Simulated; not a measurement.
A relaxation computed with an electronic-structure code, from input to last step.

```yaml
crystal:
  lattice:
    - [3.87, 0.0, 0.0]
    - [0.0, 3.87, 0.0]
    - [0.0, 0.0, 8.5]
  atoms:
    - { symbol: Hf, position: [0.0, 0.5, 0.241] }
    - { symbol: Hf, position: [0.5, 0.0, 0.759] }
    - { symbol: Ge, position: [0.0, 0.0, 0.0] }
    - { symbol: Ge, position: [0.5, 0.5, 0.0] }
    - { symbol: Te, position: [0.0, 0.5, 0.62] }
    - { symbol: Te, position: [0.5, 0.0, 0.38] }
basis:
  ecutwfc: 420
kpoints:
  mp_grid: { grid: [4, 4, 2] }
hamiltonian:
  xc: pbe
scf:
  occupations: { method: gaussian, width: 0.1 }
  lower_state_search: "off"
output:
  forces: true
  stress: true
  eigenvalues: true
relax:
  adjacent_minimum: "off"
  f_tol: 0.04
  max_steps: 70
  cell: { stress_tol: 0.4 }
```

```bash
dft run input.yaml --threads 1 --pin off --max-ram 2560MiB --backend cpu --events-out ev --progress --plain --runs-dir out
```

Level of theory: DFT PBE, scalar-relativistic, plane waves, PAW.

Of 5 frames 4 are shown, positions in Å and forces in eV/Å; the SCF threshold varies from step to step. Steps run on the plane waves of an earlier cell, with a Pulay correction in the pressure. The basis is chosen afresh for the last frame, the zero of the energies, and at times for earlier ones too; energy and pressure can step there, also at an unchanged geometry. Where two frames share a geometry here, they differ by under 2 meV/atom and 0.3 GPa. The mark taken_back stands on steps that the optimiser undid.

```xyz
6
Lattice="3.8700 0.0000 0.0000 0.0000 3.8700 0.0000 0.0000 0.0000 8.5000" Properties=species:S:1:pos:R:3:forces:R:3 pbc="T T T" step=1 free_energy_over_end_meV_per_atom=8.67 pressure_GPa=2.42
Hf    0.0000    1.9350    2.0485    0.0000    0.0000    0.6894
Hf    1.9350    0.0000    6.4515    0.0000    0.0000   -0.6894
Ge    0.0000    0.0000    0.0000    0.0000    0.0000    0.0000
Ge    1.9350    1.9350    0.0000    0.0000    0.0000    0.0000
Te    0.0000    1.9350    5.2700    0.0000    0.0000    0.1473
Te    1.9350    0.0000    3.2300    0.0000    0.0000   -0.1473
6
Lattice="3.9465 0.0000 0.0000 0.0000 3.9465 0.0000 0.0000 0.0000 8.5467" Properties=species:S:1:pos:R:3:forces:R:3 pbc="T T T" step=2 free_energy_over_end_meV_per_atom=22.14 pressure_GPa=-2.24 taken_back
Hf    0.0000    1.9732    2.1963    0.0000    0.0000   -1.0649
Hf    1.9732    0.0000    6.3505    0.0000    0.0000    1.0649
Ge    0.0000    0.0000    0.0000    0.0000    0.0000    0.0000
Ge    1.9732    1.9732    0.0000    0.0000    0.0000    0.0000
Te    0.0000    1.9732    5.3345    0.0000    0.0000   -0.4187
Te    1.9732    0.0000    3.2122    0.0000    0.0000    0.4187
6
Lattice="3.9201 0.0000 0.0000 0.0000 3.9201 0.0000 0.0000 0.0000 8.5026" Properties=species:S:1:pos:R:3:forces:R:3 pbc="T T T" step=3 free_energy_over_end_meV_per_atom=0.46 pressure_GPa=-0.60
Hf    0.0000    1.9601    2.1039    0.0000    0.0000   -0.0971
Hf    1.9601    0.0000    6.3986    0.0000    0.0000    0.0971
Ge    0.0000    0.0000    0.0000    0.0000    0.0000    0.0000
Ge    1.9601    1.9601    0.0000    0.0000    0.0000    0.0000
Te    0.0000    1.9601    5.2753    0.0000    0.0000    0.0060
Te    1.9601    0.0000    3.2273    0.0000    0.0000   -0.0060
6
Lattice="3.9107 0.0000 0.0000 0.0000 3.9107 0.0000 0.0000 0.0000 8.4870" Properties=species:S:1:pos:R:3:forces:R:3 pbc="T T T" step=5 free_energy_over_end_meV_per_atom=0.00 pressure_GPa=0.07
Hf    0.0000    1.9554    2.0952    0.0000    0.0000   -0.0309
Hf    1.9554    0.0000    6.3918    0.0000    0.0000    0.0309
Ge    0.0000    0.0000    0.0000    0.0000    0.0000    0.0000
Ge    1.9554    1.9554    0.0000    0.0000    0.0000    0.0000
Te    0.0000    1.9554    5.2692    0.0000    0.0000   -0.0316
Te    1.9554    0.0000    3.2178    0.0000    0.0000    0.0316
```

Time: 32 s on 1 thread of Intel(R) Xeon(R) Platinum 8259CL CPU @ 2.50GHz (Skylake/Cascade Lake), with other jobs on the host, peak memory 0.58 GiB.

The k mesh is coarse. Spin–orbit coupling is left out, which can shift energies with elements as heavy as these.